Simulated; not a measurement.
Computed with DFT PBE, scalar-relativistic, plane waves, PAW. All cells share a 420 eV cutoff and Γ-centred k meshes spaced at most about 0.3 Å⁻¹ (about 0.25 or finer for metals, 2π included). Spin is collinear in cells that carry moments; the others ran without spin or lost their moments.

Energies over the elements count from the elements' standard structures at the same level, with no fitted energy shifts. The references include black phosphorus.

All energies are static (0 K, no zero-point motion). For metals, differences of a few meV/atom aren't resolved. The reference form of P is held partly by dispersion forces, which this level lacks. The magnetic state reached may not be the lowest.

Other known phases may be missing.

Question: Which compounds of Fe and P are stable? The compositions tried were Fe3P, Fe2P, FeP, FeP2, FeP4.

Answer: Stable among them, with formation energies: Fe3P (I-4, -0.36 eV/atom); Fe2P (P-62m, -0.47 eV/atom); FeP (Pnma, -0.63 eV/atom); FeP2 (Pnnm, -0.57 eV/atom); FeP4 (C2/c, -0.41 eV/atom). Within 10 meV/atom of the hull, too near to call: Fe3P.

Some types were kept out of the candidates beforehand, so the set may lack a known form.
